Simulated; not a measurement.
## CdAu (Pmma): electronic heat capacity and spin susceptibility from the density of states

Level of theory: DFT PBEsol, scalar-relativistic, plane waves, PAW.

Settings: cutoff 420 eV, Γ-centred mesh 10×14×10 on the computed 4-atom cell, Gaussian smearing of 0.10 eV; no spin polarisation.

Relaxed cell: Pmma, a = 4.795 Å, b = 3.051 Å, c = 4.969 Å, α = 90.00°, β = 90.00°, γ = 90.00°, 4 atoms in the primitive cell. Whether it is the stable form of this composition wasn't checked.

The density of states at the Fermi level is 1.191 states/eV in the cell of 4 atoms (2 formula units; both spins, tetrahedra on a 15×21×15 mesh).

Problem. What Sommerfeld coefficient and Pauli susceptibility does this give?

Solution. Per formula unit N(E_F) = 0.595 states/eV. γ = (π²/3) k_B² N(E_F) N_A = 2.357 mJ/(mol K²) per state/eV, so γ = 1.4 mJ/(mol K²), a mole of formula units. χ_P = μ_B² N(E_F) N_A = 3.23×10⁻⁵ emu/mol per state/eV gives 1.9×10⁻⁵ emu/mol. This is the bare band result: a measured γ of the same phase is as a rule larger by a factor 1 + λ from phonons and spin fluctuations, the spin part of χ is larger by the Stoner factor, and a measured χ also holds orbital and core terms. N(E_F) at one energy is sensitive to the mesh where the density of states has sharp peaks.

Spin-orbit coupling is left out, which matters for the bands of heavy elements.

Time and hardware: a run of the PBEsol single point behind this (4 atoms in its input) needed 51 s (wall time) on one thread of AMD EPYC 9R45 (Zen 5), with a peak memory of 1.6 GiB. Command: `dft run input.yaml --threads 1 --pin off --max-ram 2560MiB --backend cpu --events-out ev --progress --plain --runs-dir out`. The host was shared, so the time is rough. The program was a development build.
